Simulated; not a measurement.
# Pt2W: varying the input

Aim: change settings of a sound input for Pt2W at random, sound and unsound, see how each run ends, and step back from each failure until it runs.

Method: DFT PBE, scalar-relativistic, plane waves, PAW for the reference; the trials change it, as their inputs show.

8 further runs of the same task are left out: 1 that didn't finish, 7 set aside as unsound or not needed.

## (1) The starting structure

It takes space group Immm (No. 71, orthorhombic). Conventional cell: a = 2.773 Å, b = 3.964 Å, c = 8.307 Å, α = 90.00°, β = 90.00°, γ = 90.00°. Pt (site symmetry mm2) has 7 Pt at 2.71 to 2.82 Å and 5 W at 2.77 to 2.80 Å as nearest neighbours. W (site symmetry mmm) is surrounded by 2 W at 2.77 Å and 10 Pt at 2.77 to 2.80 Å.

As a file:

```cif
data_structure
_symmetry_space_group_name_H-M 'P 1'
_symmetry_Int_Tables_number 1
_cell_length_a 4.8063
_cell_length_b 4.8063
_cell_length_c 4.8063
_cell_angle_alpha 146.470
_cell_angle_beta 131.287
_cell_angle_gamma 60.434
_cell_volume 45.65
loop_
_atom_site_label
_atom_site_type_symbol
_atom_site_fract_x
_atom_site_fract_y
_atom_site_fract_z
_atom_site_occupancy
Pt1 Pt 0.66322 0.66322 0.00000 1
Pt2 Pt 0.33678 0.33678 0.00000 1
W1 W 0.00000 0.00000 0.00000 1
```

The structure comes from the Materials Project (structure only); it is used as listed.

## (2) The reference input

File input.yaml:

```yaml
crystal:
  lattice:
    - [-1.38636625, 1.98220299, 4.153262805]
    - [1.38636625, -1.98220299, 4.153262805]
    - [1.38636625, 1.98220299, -4.153262805]
  atoms:
    - { symbol: Pt, position: [0.6632247, 0.6632247, 0.0] }
    - { symbol: Pt, position: [0.3367753, 0.3367753, 0.0] }
    - { symbol: W, position: [0.0, 0.0, 0.0] }
basis:
  ecutwfc: 420
kpoints:
  mp_grid: { grid: [6, 6, 6] }
hamiltonian:
  xc: pbe
scf:
  occupations: { method: gaussian, width: 0.1 }
output:
  forces: true
  stress: true
  eigenvalues: true
```

Its results, from an earlier run: -11810.6395 eV/atom at zero smearing, pressure 4.52 GPa, largest force 0.074 eV/Å, no gap on the mesh, in 6 SCF cycles and 5.3 s.

The inputs are trials, many of them unsound on purpose. Their numbers show the effect of the settings and aren't properties of the material. Energies are extrapolated to zero smearing. Many trials also carry a cap on SCF cycles, which stays when other changes are undone.

## (3) Trial 1

Edit input.yaml of step 2 so:

```diff
@@ -2,5 +2,5 @@
   lattice:
-    - [-1.38636625, 1.98220299, 4.153262805]
-    - [1.38636625, -1.98220299, 4.153262805]
-    - [1.38636625, 1.98220299, -4.153262805]
+    - [-1.5869931918, 2.2690559943, 4.754299086]
+    - [1.5869931918, -2.2690559943, 4.754299086]
+    - [1.5869931918, 2.2690559943, -4.754299086]
   atoms:
```

Run with:

```console
> dft run input.yaml --threads 1 --pin off --max-ram 1331MiB --backend cpu --events-out ev --progress --plain --runs-dir out
```

Standard output (excerpt; [...] marks lines left out):

```text
[...]
SCF converged after 6 iterations
Free energy (F): -35427.589724 eV
[...]
E sigma→0 (E₀):  -35427.581474 eV
Entropy (-TS):   -0.016502 eV (-5.501 meV/atom)
Fermi energy:    13.934869 eV
[...]
--- Forces (eV/Å), atoms counted from 1 ---
  atom   1  Pt     0.00000000     0.00000000    -0.48117937
  atom   2  Pt    -0.00000000     0.00000000     0.48117937
  atom   3  W      0.00000000     0.00000000    -0.00000000
[...]
--- Stress (GPa, compression-positive) ---
      -41.495563       0.000000       0.000000
        0.000000     -41.665692      -0.000000
        0.000000      -0.000000     -41.312997
  P = ⅓ Tr σ = -41.4914 GPa (-414.914 kbar)
--- Band table (eV; the first three rows and the last of 46) ---
[...]
```

Wall time 7.6 s (1 thread of an x86-64 CPU, shared host); peak memory 0.4 GiB.

The run converges in 6 SCF iterations on 46 irreducible k-points: energy 1.45 eV per atom above the reference, pressure -41.49 GPa, largest force 0.481 eV/Å, no gap on the mesh.

## (4) Trial 2

Edit input.yaml of step 2 so:

```diff
@@ -15,2 +15,3 @@
   xc: pbe
+  dispersion: d3bj
 scf:
```

Run with:

```console
> dft run input.yaml --threads 1 --pin off --max-ram 1331MiB --backend cpu --events-out ev --progress --plain --runs-dir out
```

Standard output (excerpt; [...] marks lines left out):

```text
Warning: RAYON_NUM_THREADS=1 ignored (pool sized by the plan → 1); use --threads N
[...]
Pseudopotentials: kind: paw
Pseudopotential: Pt, paw, valence charge 18, recommended cutoff 420 eV (normal), Pt.paw
Pseudopotential: W, paw, valence charge 14, recommended cutoff 420 eV (normal), W.paw
Functional definition: PBE
[...]
Crystal: 3 atoms, lattice volume = 45.654 Å³
Basis set: ecut = 420 eV, 883 PW (Γ), FFT grids on a1+a3, a2+a3, a3, exchange–correlation on 54×40×72 points (8 copies of the dense FFT grid, shifted against one another)
Bands: 30, of which v1, the nominal top of the filled ones, is band 25 counted from 1 (24 counted from 0)
Symmetry: 8 space group operations
Space group: Immm (ITA 71), of the structure as read, at distance tolerance 3.6e-5 Å
k-points: 46 of 216
[...]
SCF iter   1: F=—  HF=-35434.193273 eV  |F-HF|=—  |Δ(HF+E_count)|=         —  Δρ=7.40e-3  dr2=2.42e-2  ethr=1.77e-3  ⟨swp⟩=5.0  Hψ=4831  notcnv=0
[...]
SCF iter   6: F=-35434.194325 eV  HF=-35434.194325 eV  |F-HF|=7.68e-9  |Δ(HF+E_count)|=   2.17e-8  Δρ=6.12e-6  dr2=1.59e-8  ethr=2.00e-10  ⟨swp⟩=6.2  Hψ=5003  notcnv=0
[...]
SCF converged after 6 iterations
Free energy (F): -35434.194325 eV
[...]
E sigma→0 (E₀):  -35434.189792 eV
Entropy (-TS):   -0.009067 eV (-3.022 meV/atom)
Fermi energy:    23.812014 eV
[...]
--- Forces (eV/Å), atoms counted from 1 ---
  atom   1  Pt     0.00000000     0.00000000     0.06833771
  atom   2  Pt     0.00000000     0.00000000    -0.06833771
  atom   3  W      0.00000000     0.00000000     0.00000000
[...]
--- Stress (GPa, compression-positive) ---
       -6.259208       0.000000       0.000000
        0.000000      -2.106178       0.000000
        0.000000       0.000000      -2.925235
  P = ⅓ Tr σ = -3.7635 GPa (-37.635 kbar)
--- Band table (eV; the first three rows and the last of 46) ---
[...]
```

It took 5.2 s on 1 thread of an x86-64 CPU, shared host; peak memory 0.37 GiB.

The run converges in 6 SCF iterations on 46 irreducible k-points: pressure -3.76 GPa, largest force 0.068 eV/Å, no gap on the mesh.

## (5) Trial 3

Edit input.yaml of step 2 so:

```diff
@@ -12,7 +12,8 @@
 kpoints:
-  mp_grid: { grid: [6, 6, 6] }
+  mp_grid: { kspacing: 1.5 }
 hamiltonian:
-  xc: pbe
+  xc: pw91
 scf:
   occupations: { method: gaussian, width: 0.1 }
+  max_iter: 66
 output:
```

Run with:

```console
> dft run input.yaml --threads 1 --pin off --max-ram 1331MiB --backend cpu --events-out ev --progress --plain --runs-dir out
```

Standard output:

```text
Error: YAML parse error: error: line 15 column 7: hamiltonian.xc: unknown variant `pw91`, expected one of `lda`, `lda-pw`, `pw92`, `pbe`, `pbesol`, `rpbe`, `revpbe`, `blyp`, `pbe0`, `revpbe0`, `b3lyp`, `b3lyp5`, `hse06`, `wpbeh`, `hiss`, `lc_wpbe`, `cam_b3lyp`, `hf`, `r2scan`, `r2scanh`, `r2scan0`, `r2scan50`
  --> <input>:15:7
   |
13 |   mp_grid: { kspacing: 1.5 }
14 | hamiltonian:
15 |   xc: pw91
   |       ^ hamiltonian.xc: unknown variant `pw91`, expected one of `lda`, `lda-pw`, `pw92`, `pbe`, `pbesol`, `rpbe`, `revpbe`, `blyp`, `pbe0`, `revpbe0`, `b3lyp`, `b3lyp5`, `hse06`, `wpbeh`, `hiss`, `lc_wpbe`, `cam_b3lyp`, `hf`, `r2scan`, `r2scanh`, `r2scan0`, `r2scan50`
16 | scf:
17 |   occupations: { method: gaussian, width: 0.1 }
   |
```

Run time: 0.03 s. Hardware: 1 thread, shared host; peak memory 0.05 GiB.

The program refuses the input.

## (6) Trial 3, with the functional set back

Edit input.yaml of step 5 so:

```diff
@@ -14,3 +14,3 @@
 hamiltonian:
-  xc: pw91
+  xc: pbe
 scf:
```

Run with:

```console
> dft run input.yaml --threads 1 --pin off --max-ram 1331MiB --backend cpu --events-out ev --progress --plain --runs-dir out
```

Standard output (excerpt; [...] marks lines left out):

```text
Warning: RAYON_NUM_THREADS=1 ignored (pool sized by the plan → 1); use --threads N
[...]
Pseudopotentials: kind: paw
Pseudopotential: Pt, paw, valence charge 18, recommended cutoff 420 eV (normal), Pt.paw
Pseudopotential: W, paw, valence charge 14, recommended cutoff 420 eV (normal), W.paw
Functional definition: PBE
[...]
Crystal: 3 atoms, lattice volume = 45.654 Å³
Basis set: ecut = 420 eV, 883 PW (Γ), FFT grids on a1+a3, a2+a3, a3, exchange–correlation on 54×40×72 points (8 copies of the dense FFT grid, shifted against one another)
Bands: 30, of which v1, the nominal top of the filled ones, is band 25 counted from 1 (24 counted from 0)
Symmetry: 8 space group operations
Space group: Immm (ITA 71), of the structure as read, at distance tolerance 3.6e-5 Å
k-points: 5 of 8
[...]
SCF iter   1: F=—  HF=-35430.291155 eV  |F-HF|=—  |Δ(HF+E_count)|=         —  Δρ=2.29e-2  dr2=1.26e-1  ethr=1.77e-3  ⟨swp⟩=4.8  Hψ=528  notcnv=0
[...]
SCF iter   7: F=-35430.253009 eV  HF=-35430.253009 eV  |F-HF|=1.55e-9  |Δ(HF+E_count)|=   1.49e-8  Δρ=2.89e-6  dr2=3.83e-9  ethr=2.00e-10  ⟨swp⟩=5.6  Hψ=510  notcnv=0
[...]
SCF converged after 7 iterations
Free energy (F): -35430.253009 eV
[...]
E sigma→0 (E₀):  -35430.245820 eV
Entropy (-TS):   -0.014378 eV (-4.793 meV/atom)
Fermi energy:    24.125557 eV
[...]
--- Forces (eV/Å), atoms counted from 1 ---
  atom   1  Pt     0.00000000     0.00000000     0.70114640
  atom   2  Pt     0.00000000     0.00000000    -0.70114640
  atom   3  W      0.00000000     0.00000000     0.00000000
[...]
--- Stress (GPa, compression-positive) ---
        6.628175       0.000000       0.000000
        0.000000      14.491035       0.000000
        0.000000       0.000000      10.684665
  P = ⅓ Tr σ = 10.6013 GPa (106.013 kbar)
--- Band table (eV; the first three rows and the last of 5) ---
[...]
```

Wall time 1.7 s (1 thread of an x86-64 CPU, shared host); peak memory 0.31 GiB.

The run converges in 7 SCF iterations on 5 irreducible k-points: energy 558 meV per atom above the reference, pressure 10.60 GPa, largest force 0.701 eV/Å, no gap on the mesh.

## (7) Trial 4

Edit input.yaml of step 2 so:

```diff
@@ -10,3 +10,3 @@
 basis:
-  ecutwfc: 420
+  ecutwfc: 170
 kpoints:
```

Run with:

```console
> dft run input.yaml --threads 1 --pin off --max-ram 1331MiB --backend cpu --events-out ev --progress --plain --runs-dir out
```

Standard output (excerpt; [...] marks lines left out):

```text
Warning: basis.ecutwfc = 170 eV is below the records' recommended 420 eV, and the density's cutoff is lower with it unless basis.ecutrho_ratio is high enough to keep the records' density cutoff: compare with a run at a higher cutoff
Warning: RAYON_NUM_THREADS=1 ignored (pool sized by the plan → 1); use --threads N
[...]
Pseudopotentials: kind: paw
Pseudopotential: Pt, paw, valence charge 18, recommended cutoff 420 eV (normal), Pt.paw
Pseudopotential: W, paw, valence charge 14, recommended cutoff 420 eV (normal), W.paw
Functional definition: PBE
[...]
Crystal: 3 atoms, lattice volume = 45.654 Å³
Basis set: ecut = 170 eV, 227 PW (Γ), FFT grids on a1+a3, a2+a3, a3, exchange–correlation on 36×30×48 points (8 copies of the dense FFT grid, shifted against one another)
Bands: 30, of which v1, the nominal top of the filled ones, is band 25 counted from 1 (24 counted from 0)
Symmetry: 8 space group operations
Space group: Immm (ITA 71), of the structure as read, at distance tolerance 3.6e-5 Å
k-points: 46 of 216
[...]
SCF iter   1: F=—  HF=-35373.812969 eV  |F-HF|=—  |Δ(HF+E_count)|=         —  Δρ=2.72e-1  dr2=2.42e1  ethr=1.77e-3  ⟨swp⟩=4.4  Hψ=4402  notcnv=0
[...]
SCF iter   8: F=-35364.483367 eV  HF=-35364.483367 eV  |F-HF|=4.95e-10  |Δ(HF+E_count)|=   2.76e-8  Δρ=2.66e-6  dr2=2.60e-9  ethr=2.00e-10  ⟨swp⟩=5.4  Hψ=3868  notcnv=0
[...]
SCF converged after 8 iterations
Free energy (F): -35364.483367 eV
[...]
E sigma→0 (E₀):  -35364.477368 eV
Entropy (-TS):   -0.011997 eV (-3.999 meV/atom)
Fermi energy:    23.882035 eV
[...]
--- Forces (eV/Å), atoms counted from 1 ---
  atom   1  Pt     0.00000000     0.00000000     0.01410770
  atom   2  Pt     0.00000000     0.00000000    -0.01410770
  atom   3  W      0.00000000     0.00000000     0.00000000
[...]
--- Stress (GPa, compression-positive) ---
      -60.689870       0.000000       0.000000
        0.000000     -55.975128       0.000000
        0.000000       0.000000     -59.443000
  P = ⅓ Tr σ = -58.7027 GPa (-587.027 kbar)
--- Band table (eV; the first three rows and the last of 46) ---
[...]
```

Run time: 3.4 s. Hardware: 1 thread of an x86-64 CPU, shared host; peak memory 0.31 GiB.

The run converges in 8 SCF iterations on 46 irreducible k-points: energy 22.48 eV per atom above the reference, pressure -58.70 GPa, largest force 0.014 eV/Å, no gap on the mesh. It warns that the cutoff lies under the recommended one.

## (8) Results

| trial | keys drawn | first outcome | set back | last run, energy against the reference (per atom) | its CPU time |
| --- | --- | --- | --- | --- | --- |
| 1 | the structure | converged | none | 1.45 eV | 7.5 s |
| 2 | the dispersion correction | converged | none | n/a | 5.2 s |
| 3 | the k-points, the functional | refused | the functional | 558 meV | 1.6 s |
| 4 | the wavefunction cutoff | converged | none | 22.48 eV | 3.3 s |

Of the 4 drawn inputs in this table 3 converged at once. Energies (at zero smearing) are compared only where functional, U, dispersion, potentials, charge, fields and number of atoms are the reference's. These settings were drawn at random to show what each does; none of the numbers is a converged property of the crystal.
